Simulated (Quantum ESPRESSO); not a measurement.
Crystal: AlAs.

```
As Al
1.0
     0.00000    2.83040    2.83040
     2.83040    0.00000    2.83040
     2.83040    2.83040    0.00000
As Al
1 1
Direct
  0.75000 0.75000 0.75000
  0.00000 0.00000 0.00000
```

| Property | Result |
| --- | --- |
| Program | Quantum ESPRESSO 7.5 |
| Task | phonons |
| Functional | PBEsol |
| Potentials or basis | PseudoDojo 0.4.1 SR PBEsol standard |
| Cutoff | 1143 eV |
| Density cutoff | 4572 eV |
| k mesh | 6 × 6 × 6, shifted |
| Occupations | fermi-dirac, width 0.05 eV |
| Spin | no spin polarisation |
| Mixing beta | 0.5 |
| Most SCF iterations | 120 |
| SCF threshold | 4e-10 Ry |

The first run showed a gap, so the response started from a second, tighter run with fixed occupations.

The run gives a transverse optical frequency of 357 cm⁻¹, an electronic dielectric constant of 9.47 and Born charges of ±2.13 e.

**Question.** What are the longitudinal frequency and the static dielectric constant?

**Answer.** The longitudinal mode lies at 392 cm⁻¹, 35 cm⁻¹ over the transverse one, and the static constant is 11.41. The two agree with the Lyddane-Sachs-Teller relation: (392/357)² = 1.21 and 11.41/9.47 = 1.20.

Cost: the PBEsol phonon run behind this needed 15 min of wall time on one thread of Intel Xeon Platinum 8259CL (Skylake/Cascade Lake). The host was shared, so the time is rough.
